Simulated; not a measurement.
YSb under changes of volume

One of the cells (32.019 Å³/atom); the others are scaled copies at fixed shape and fractional positions:

```xyz
2
Lattice="0.0000 3.1754 3.1754 3.1754 0.0000 3.1754 3.1754 3.1754 0.0000" Properties=species:S:1:pos:R:3 pbc="T T T"
Sb    0.0000    0.0000    0.0000
Y     3.1754    3.1754    3.1754
```

| Quantity | Value |
| --- | --- |
| Program | unnamed code |
| Functional | revPBE |
| Potentials or basis | built-in PAW |
| Cutoff | 420 eV (not typed: the program's choice for these potentials) |
| k mesh | 8 × 8 × 8 |
| Occupations | tetrahedron |
| Spin | spin-orbit coupling, no magnetisation |

```tsv
volume (Å³/atom)	energy over the lowest point (meV/atom)	pressure (GPa)
30.098	?	?
30.738	0.00	-0.4
31.378	4.32	-1.5
32.019	12.77	-2.5
32.659	24.91	-3.4
33.300	40.40	-4.2
33.940	58.88	-4.9
```

Q: What does the run at 30.098 Å³/atom give?

A: Energy over the lowest point 0.26 meV/atom; pressure 0.8 GPa.

Worked out: A Birch-Murnaghan fit of order 3 (a polynomial in V^(-2/3)) to the other rows has its minimum at 30.45 Å³/atom, just outside them, with B0 = V·E''(V) = 57 GPa and B' = 4.0. It gives 0.24 meV/atom at 30.098 Å³/atom, against the run's 0.26, and -dE/dV = 0.7 GPa, against 0.8.

Energies are extrapolated to zero smearing.

Caveats: the PAW data sets come from PBE, with cores solved anew for the run's functional, which leaves a small shift of forces and pressure; with tetrahedron occupations forces and stress needn't match the slope of the energy.

Run times: 6 timed runs behind this (revPBE single point with spin-orbit coupling; inputs of 2 atoms) took 7.9 to 9.6 s of wall time each (median 8.1 s), on one thread of Arm Neoverse V2. Launch command: `dft run input.yaml --threads 1 --pin off --max-ram 2560MiB --backend cpu --events-out ev --progress --plain --runs-dir out`. The hosts were shared, and the program was a development build.
